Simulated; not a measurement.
# MgSe (P6_3mc): reference runs

How does MgSe come out in PBE? The cell is run as given and disturbed.

All numbers are computed with an electronic-structure code; they aren't measurements. Logs are shortened: lines on timing, memory, paths and dates and some standing lists are left out, and cuts for length are marked.

### 1 The structure

It takes space group P6_3mc (No. 186, hexagonal). Conventional cell: a = 4.221 Å, b = 4.221 Å, c = 6.817 Å, α = 90.00°, β = 90.00°, γ = 120.00°. Se (site symmetry 3m) has 4 Mg at 2.57 to 2.58 Å as nearest neighbours. Around Mg (site symmetry 3m) lie 4 Se at 2.57 to 2.58 Å.

The cell comes from a database or a generator and needn't be the stable form of this composition.

### 2 Single point, PBE

input.yaml

```yaml
crystal:
  lattice:
    - [4.2214672133, 0.0, 0.0]
    - [-2.1107336067, 3.655897848, 0.0]
    - [0.0, 0.0, 6.81671783]
  atoms:
    - { symbol: Se, position: [0.3333333333, 0.6666666667, 0.37668776] }
    - { symbol: Se, position: [0.6666666667, 0.3333333333, 0.87668776] }
    - { symbol: Mg, position: [0.3333333333, 0.6666666667, 0.99831224] }
    - { symbol: Mg, position: [0.6666666667, 0.3333333333, 0.49831224] }
kpoints:
  mp_grid: { grid: [7, 7, 4] }
scf:
  occupations: { method: fermi_dirac, width: 0.05 }
hamiltonian:
  xc: pbe
  pseudopotentials: { kind: all_electron, lapw: { basis_error: 0.001 } }
output:
  forces: true
  stress: true
  eigenvalues: true
  populations: true
```

Potentials or basis: all-electron LAPW, scalar-relativistic.

Command:

```sh
> dft run input.yaml --threads 2 --pin off --max-ram 6144MiB --backend cpu --events-out ev --progress --plain --runs-dir out
```

Log:

```text
Warning: RAYON_NUM_THREADS=2 ignored (pool sized by the plan → 2); use --threads N
Se: projections on atomic orbitals take those of the free atom 1s2 2s2 2p6 3s2 3p6 3d10 4s2 4p4, of charge +0.00 (hamiltonian.pseudopotentials.projection_atoms)
Mg: projections on atomic orbitals take those of the free atom 1s2 2s2 2p6 3s2, of charge +0.00 (hamiltonian.pseudopotentials.projection_atoms)
LAPW: plane waves up to 7.681 Å⁻¹, error target 1.0e-3 eV per atom; small_component_spin mean_spin; Mg in spheres of 1.221 Å, 10 of its electrons in bands, Dirac shells []; Se in spheres of 1.354 Å, 24 of its electrons in bands, Dirac shells [] (how accurate: hamiltonian.pseudopotentials.lapw.basis_error, Limitations)
Engine: dft, aarch64-unknown-linux-gnu
Pseudopotentials: kind: all_electron
Pseudopotential: Se, LAPW, valence charge 24, lapw/all_electron/scalar/gaussian/Se, Koelling and Harmon's equation, gaussian nucleus
Pseudopotential: Mg, LAPW, valence charge 10, lapw/all_electron/scalar/gaussian/Mg, Koelling and Harmon's equation, gaussian nucleus
Functional definition: PBE
  parameter kappa = 0.804
  parameter beta = 0.06672455060314922
  exchange = pbe_x(kappa = kappa, mu = beta*pi^2/3)
  correlation = pbe_c(beta = beta)
Crystal: 4 atoms, lattice volume = 105.204 Å³
Basis set: ecut = 224.77372603584618 eV, 785 PW (Γ), exchange–correlation at level 2
Bands: 41, of which v1, the nominal top of the filled ones, is band 34 counted from 1 (33 counted from 0)
Symmetry: 12 space group operations
Space group: P63mc (ITA 186), of the structure as read, at distance tolerance 4.7e-5 Å
k-points: 24 of 196 (time reversal used)
Non-local potential: Se, projectors of the file, none
Non-local potential: Mg, projectors of the file, none
Initial density: superposition of atomic densities (chi_scale 0.1, normalization cell, long waves kept (reshape's long-wave potential 0.00 eV rms))
Initial wavefunctions: plane waves of lowest kinetic energy (no species holds an atomic orbital)
Functional: x = pbe(κ = 0.804, μ = 0.2195149727645171), c = pbe(β = 0.06672455060314922)
iter 1 solved again at ethr=3.15e-3 eV; its pass at ethr=1.00e-1 eV (dr2=2.14e0 eV) is discarded
SCF iter   1: F=—  HF=-143159.806371 eV  |F-HF|=—  |Δ(HF+E_count)|=         —  Δρ=3.16e-2  dr2=2.14e0  ethr=3.15e-3  ⟨swp⟩=2.0  Hψ=6364  notcnv=0
preconditioner: auto → Resta (q_TF=auto, 2.537 Å⁻¹)  ε∞=2.8  [insulator: Δε(μ)=3.164 eV  Ē_g=10.827 eV  σ=0.050 eV  W_gap=1.00  n_scr=34 (ndim 8)  ℏωp=14.5 eV  f_vac=0.093  D(μ)=0.00/eV (n_scr^D=0)  ε∞_Penn≈2.8]
SCF iter   2: F=—  HF=-143159.168432 eV  |F-HF|=—  |Δ(HF+E_count)|=   6.38e-1  Δρ=1.54e-2  dr2=4.87e-1  ethr=3.15e-3  ⟨swp⟩=2.1  Hψ=3002  notcnv=0
SCF iter   3: F=—  HF=-143159.118107 eV  |F-HF|=—  |Δ(HF+E_count)|=   5.03e-2  Δρ=5.75e-3  dr2=6.89e-2  ethr=7.16e-4  ⟨swp⟩=2.0  Hψ=2976  notcnv=0
iter 4 solved again at ethr=2.08e-6 eV; its pass at ethr=1.01e-4 eV (dr2=1.41e-3 eV) is discarded
SCF iter   4: F=—  HF=-143159.133984 eV  |F-HF|=—  |Δ(HF+E_count)|=         —  Δρ=1.13e-3  dr2=1.42e-3  ethr=2.08e-6  ⟨swp⟩=2.0  Hψ=5016  notcnv=0
the basis was enlarged: its passes take 194.4 KiB over the memory plan, 2 of 2 planned eigensolver slots
SCF iter   5: F=—  HF=-143159.131304 eV  |F-HF|=—  |Δ(HF+E_count)|=   2.68e-3  Δρ=4.24e-4  dr2=2.69e-4  ethr=2.08e-6  ⟨swp⟩=3.0  Hψ=2969  notcnv=0
SCF iter   6: F=—  HF=-143159.131939 eV  |F-HF|=—  |Δ(HF+E_count)|=   6.34e-4  Δρ=1.36e-4  dr2=3.59e-5  ethr=3.96e-7  ⟨swp⟩=3.0  Hψ=3015  notcnv=0
SCF iter   7: F=—  HF=-143159.132032 eV  |F-HF|=—  |Δ(HF+E_count)|=   9.30e-5  Δρ=4.78e-5  dr2=5.10e-6  ethr=5.28e-8  ⟨swp⟩=3.0  Hψ=3004  notcnv=0
SCF iter   8: F=-143159.132044 eV  HF=-143159.132044 eV  |F-HF|=3.30e-7  |Δ(HF+E_count)|=   1.21e-5  Δρ=8.75e-6  dr2=9.54e-8  ethr=7.49e-9  ⟨swp⟩=3.0  Hψ=3024  notcnv=0
SCF 1 converged in 8 iterations: F = -143159.132044 eV  dr2 = 9.54e-8
SCF converged after 8 iterations
Free energy (F): -143159.132044 eV
Harris-Foulkes:  -143159.132044 eV  (|F-HF|=3.30e-7)
Internal energy: -143159.132044 eV  (E = F + TS)
E sigma→0 (E₀):  -143159.132044 eV
Fermi energy:    5.745384 eV
--- Per-component energies (eV) ---
  E_band       = -4035.919349
  E_kinetic    = 146309.721584
  E_xc         = -5689.526440
  E_electrostatic = -283779.327188  (all electrons and nuclei)
  E_smearing   = -0.000000  (= −TS)
  E_closure    = 0.000000  (closes the sum)
  E_atoms      = -143144.122874  (free atoms, spherical and without spin; not in F)
  Σ components = -143159.132044   (vs F -143159.132044, Δ=0.00e0)
  Basis errors (estimates in eV, not in F): energy 4.7e-4 per atom: plane waves 4.2e-4 (2.5e-4 summed), levels above the bands 1.6e-51, relativity 1.1e-8, radial functions 4.6e-5, core shells 2.4e-11; eigenvalues (radial functions only) 1.4e-6; not estimated: angular momenta, meshes, grids; target (lapw.basis_error) 1.0e-3; muffin-tin radii Mg 1.221 Å, Se 1.354 Å
--- Forces (eV/Å), atoms counted from 1 ---
  atom   1  Se     0.00000000    -0.00000000     0.01072633
  atom   2  Se    -0.00000000     0.00000000     0.01072633
  atom   3  Mg     0.00000000    -0.00000000    -0.01080418
  atom   4  Mg    -0.00000000     0.00000000    -0.01080418
  max |Σ_I F_I| component: 1.56e-4 eV/Å
--- Stress (GPa, compression-positive) ---
        1.140732       0.000000      -0.000000
        0.000000       1.140732       0.000000
       -0.000000      -0.000000       1.111276
  P = ⅓ Tr σ = 1.1309 GPa (11.309 kbar)
--- Band table (eV; the first three rows and the last of 24) ---
  k-point 0: bands = ["-201.5073", "-201.5073", "-140.9742", "-140.9742", "-140.9742", "-140.9742", "-140.9739", "-140.9739", "-70.0592", "-70.0592", "-41.1961", "-41.1961", "-41.1960", "-41.1960", "-41.1958", "-41.1955", "-41.1916", "-41.1916", "-41.1915", "-41.1915", "-36.8180", "-36.8162", "-36.8150", "-36.8150", "-36.8147", "-36.8147", "-7.2904", "-6.7101", "1.1364", "3.8831", "3.8831", "4.3203", "4.3203", "4.3808", "7.0422", "8.3109", "11.1919", "11.1919", "11.7467", "12.2138", "12.2138"]
  k-point 1: bands = ["-201.5073", "-201.5073", "-140.9742", "-140.9742", "-140.9742", "-140.9742", "-140.9739", "-140.9739", "-70.0592", "-70.0592", "-41.1961", "-41.1961", "-41.1960", "-41.1960", "-41.1958", "-41.1955", "-41.1916", "-41.1916", "-41.1915", "-41.1915", "-36.8177", "-36.8165", "-36.8149", "-36.8149", "-36.8147", "-36.8147", "-7.2145", "-6.8058", "1.4714", "3.5915", "3.9429", "3.9429", "4.2518", "4.2518", "7.8119", "8.4467", "11.1830", "11.1830", "11.3687", "11.8656", "11.8656"]
  k-point 2: bands = ["-201.5073", "-201.5073", "-140.9742", "-140.9742", "-140.9742", "-140.9742", "-140.9739", "-140.9739", "-70.0592", "-70.0592", "-41.1961", "-41.1961", "-41.1961", "-41.1961", "-41.1957", "-41.1957", "-41.1916", "-41.1916", "-41.1916", "-41.1916", "-36.8171", "-36.8171", "-36.8148", "-36.8148", "-36.8148", "-36.8148", "-7.0199", "-7.0199", "2.3775", "2.3775", "4.0930", "4.0930", "4.0930", "4.0930", "8.5611", "8.5611", "11.3638", "11.3638", "11.3831", "11.3831", "11.3831"]
  k-point 23: bands = ["-201.5073", "-201.5073", "-140.9742", "-140.9742", "-140.9742", "-140.9742", "-140.9739", "-140.9739", "-70.0592", "-70.0592", "-41.1959", "-41.1959", "-41.1958", "-41.1958", "-41.1956", "-41.1956", "-41.1916", "-41.1916", "-41.1916", "-41.1916", "-36.8172", "-36.8172", "-36.8158", "-36.8158", "-36.8154", "-36.8154", "-6.6082", "-6.6082", "1.5049", "1.5049", "2.5776", "2.5776", "3.7968", "3.7968", "9.3220", "9.3220", "10.5334", "10.5334", "11.9438", "11.9438", "12.8003"]
--- Löwdin populations: 4 sites ---
  site symbol       q [e]
     0     Se     35.2570
     1     Se     35.2570
     2     Mg     10.6105
     3     Mg     10.6105
  spilling = 0.002880 (of n_electrons = 92.000000)
```

It took 20 s on 2 threads of Arm Neoverse V1, shared host; peak memory 0.37 GiB.

What came out:

- Free energy: -143159.1320 eV
- Pressure: 1.1 GPa
- Largest force: 0.011 eV/Å
- Band gap on the k mesh: 2.66 eV, direct
- Loewdin charges: Se -1.26; Mg +1.39 e

Forces on the atoms (eV/Å):
```
Se   0.000  0.000  0.011
Se   0.000  0.000  0.011
Mg   0.000  0.000 -0.011
Mg   0.000  0.000 -0.011
```

Levels at points of the mesh, in eV from the valence-band top:
```tsv
k point	band 31	band 32	band 33	band 34	band 35	band 36	band 37	band 38
(0.00, 0.00, 0.00)	-0.50	-0.06	-0.06	0.00	2.66	3.93	6.81	6.81
(0.00, 0.00, -0.50)	-0.29	-0.29	-0.29	-0.29	4.18	4.18	6.98	6.98
```

Caveat: the atomic charges don't sum to the cell's charge.

### 3 Single point, PBE (atoms moved at random, drawn with an rms of 0.05 Å)

input.yaml

```yaml
crystal:
  lattice:
    - [4.2214672133, 0.0, 0.0]
    - [-2.1107336067, 3.655897848, 0.0]
    - [0.0, 0.0, 6.81671783]
  atoms:
    - { symbol: Se, position: [0.326858, 0.668967, 0.375195] }
    - { symbol: Se, position: [0.659413, 0.323758, 0.871267] }
    - { symbol: Mg, position: [0.327806, 0.663108, 0.997355] }
    - { symbol: Mg, position: [0.67157, 0.341181, 0.500938] }
kpoints:
  mp_grid: { grid: [7, 7, 4] }
scf:
  occupations: { method: fermi_dirac, width: 0.05 }
hamiltonian:
  xc: pbe
  pseudopotentials: { kind: all_electron, lapw: { basis_error: 0.001 } }
output:
  forces: true
  stress: true
  eigenvalues: true
  populations: true
```

Potentials or basis: all-electron LAPW, scalar-relativistic.

Command:

```sh
> dft run input.yaml --threads 2 --pin off --max-ram 6144MiB --backend cpu --events-out ev --progress --plain --runs-dir out
```

Run time: 87 s. Hardware: 2 threads of Arm Neoverse V1, shared host; peak memory 0.68 GiB.

Results (log left out):

| Property | Result |
| --- | --- |
| Free energy | -143159.1177 eV |
| Pressure | 1.2 GPa |
| Largest force | 0.351 eV/Å |
| Band gap on the k mesh | 2.67 eV, direct |
| Loewdin charges | Se -1.26; Mg +1.39 e |

Forces in eV/Å, atoms in the order of the input:
```
Se   0.186  0.087  0.008
Se  -0.026  0.122  0.306
Mg   0.019 -0.103 -0.031
Mg  -0.180 -0.106 -0.282
```

Stress tensor (GPa, compression positive):
```
 0.80  0.32 -0.18
 0.32  0.94 -0.25
-0.18 -0.25  1.81
```

Levels at points of the mesh, in eV from the valence-band top:
| k point | band 32 | band 33 | band 34 | band 35 | band 36 | band 37 |
| --- | --- | --- | --- | --- | --- | --- |
| (0.00, 0.00, 0.00) | -0.06 | -0.02 | 0.00 | 2.67 | 3.96 | 6.80 |
| (0.00, 0.00, -0.50) | -0.28 | -0.26 | -0.18 | 4.17 | 4.22 | 6.88 |

Caveat: the atomic charges don't sum to the cell's charge.
